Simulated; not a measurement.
A sound run on MnSe (P63/mmc), field of 1000 T on the spins (DFT, PBE, all-electron LAPW, scalar-relativistic):

```yaml
crystal:
  lattice:
    - [3.8593697997, 0.0, 0.0]
    - [-1.9296848998, 3.3423122891, 0.0]
    - [0.0, 0.0, 5.972411]
  atoms:
    - { symbol: Mn, position: [0.0, 0.0, 0.0], spin: 4.0 }
    - { symbol: Mn, position: [0.0, 0.0, 0.5], spin: 4.0 }
    - { symbol: Se, position: [0.6666666667, 0.3333333333, 0.25] }
    - { symbol: Se, position: [0.3333333333, 0.6666666667, 0.75] }
magnetization:
  spin_polarized: true
  magnetic_field: 1000
kpoints:
  mp_grid: { grid: [10, 10, 6] }
scf:
  occupations: { method: fermi_dirac, width: 0.05 }
  convergence: { dr2_threshold: 1.0e-10 }
  lower_state_search: "off"
hamiltonian:
  xc: pbe
  pseudopotentials: { kind: all_electron, lapw: { basis_error: 0.001 } }
output:
  forces: true
  stress: true
  eigenvalues: false
```

It converged in 18 iterations. Site moments (μB): Mn1 4.15, Mn2 4.15, Se3 0.10, Se4 0.10. Cell moment 8.81 μB. Pressure 0.31 GPa.

The input is then changed, output keys apart:

```diff
+  max_iter: 50
+  hubbard: { sites: [{ species: Mn, l: d, u_eff: 40.0 }] }
```

How does the run end?

Self-consistency was reached. Free energy -195304.2361 eV against -195309.4210 eV (not comparable, since the functional, the files or the filling changed), cell moment 10.00 μB, pressure 25.83 GPa. These settings were drawn wide on purpose, so the numbers show their effect and aren't offered as converged values. The fault put in on purpose is an enormous or negative U; the log may name another complaint first.
```
settings of this run that can trade accuracy for cost: output.eigenvalues: false. Do not mix this run's numbers with those of runs without the same settings; the input reference describes each key
Mn: projections on atomic orbitals take those of the free atom 1s2 2s2 2p6 3s2 3p6 3d5 4s2, of charge +0.00 (hamiltonian.pseudopotentials.projection_atoms)
Se: projections on atomic orbitals take those of the free atom 1s2 2s2 2p6 3s2 3p6 3d10 4s2 4p4, of charge +0.00 (hamiltonian.pseudopotentials.projection_atoms)
LAPW: plane waves up to 7.993 Å⁻¹, error target 1.0e-3 eV per atom; small_component_spin mean_spin; Mn in spheres of 1.365 Å, 15 of its electrons in bands, Dirac shells []; Se in spheres of 1.317 Å, 24 of its electrons in bands, Dirac shells [] (how accurate: hamiltonian.pseudopotentials.lapw.basis_error, Limitations)
Engine: dft
Pseudopotentials: kind: all_electron
Pseudopotential: Mn, LAPW, valence charge 15, lapw/all_electron/scalar/gaussian/Mn, Koelling and Harmon's equation, gaussian nucleus
Pseudopotential: Se, LAPW, valence charge 24, lapw/all_electron/scalar/gaussian/Se, Koelling and Harmon's equation, gaussian nucleus
Functional definition: PBE
  parameter kappa = 0.804
  parameter beta = 0.06672455060314922
  exchange = pbe_x(kappa = kappa, mu = beta*pi^2/3)
  correlation = pbe_c(beta = beta)
Crystal: 4 atoms, lattice volume = 77.039 Å³
Basis set: ecut = 243.39194105791034 eV, 651 PW (Γ), exchange–correlation at level 2
Bands: 52, of which v1, the nominal top of the filled ones, is band 39 counted from 1 (38 counted from 0)
Symmetry: 24 space group operations
Space group: P63/mmc (ITA 194), of the structure as read, at distance tolerance 4.3e-5 Å
Magnetic group: BNS 194.263 (UNI 1493), of the structure as read, at distance tolerance 4.3e-5 Å
[...]
  E_electrostatic = -386931.325541  (all electrons and nuclei)
  E_smearing   = -0.000000  (= −TS)
  E_closure    = 0.000000  (closes the sum)
  E_atoms      = -195281.816655  (free atoms, spherical and without spin; not in F)
  Σ components = -195304.236051   (vs F -195304.236051, Δ=0.00e0)
  Basis errors (estimates in eV, not in F): energy 4.0e-4 per atom: plane waves 3.6e-4 (2.0e-4 summed), levels above the bands 3.3e-61, relativity 8.2e-9, radial functions 4.2e-5, core shells 7.7e-10; eigenvalues (radial functions only) 1.9e-5; not estimated: angular momenta, meshes, grids; target (lapw.basis_error) 1.0e-3; muffin-tin radii Mn 1.365 Å, Se 1.317 Å
--- Forces (eV/Å), atoms counted from 1 ---
  atom   1  Mn    -0.00000000     0.00000000     0.00000000
  atom   2  Mn    -0.00000000     0.00000000    -0.00000000
  atom   3  Se    -0.00000000    -0.00000000     0.00000000
  atom   4  Se     0.00000000     0.00000000    -0.00000000
  max |Σ_I F_I| component: 2.89e-18 eV/Å
--- Stress (GPa, compression-positive) ---
       22.627298       0.000000       0.000000
        0.000000      22.627298       0.000000
        0.000000       0.000000      32.237689
  P = ⅓ Tr σ = 25.8308 GPa (258.308 kbar)
Occupation matrices written to <dir>
settings of this run that can trade accuracy for cost: output.eigenvalues: false. Do not mix this run's numbers with those of runs without the same settings; the input reference describes each key
```

Timing: of two timed runs behind this (inputs of 4 atoms), the shorter needed 77 s of wall time and the longer 86 s, on 2 threads of Arm Neoverse V1. Launch command: `dft run input.yaml --threads 2 --pin off --max-ram 6144MiB --backend cpu --events-out ev --progress --plain --runs-dir out`. The hosts were shared with other jobs. The program was a development build.
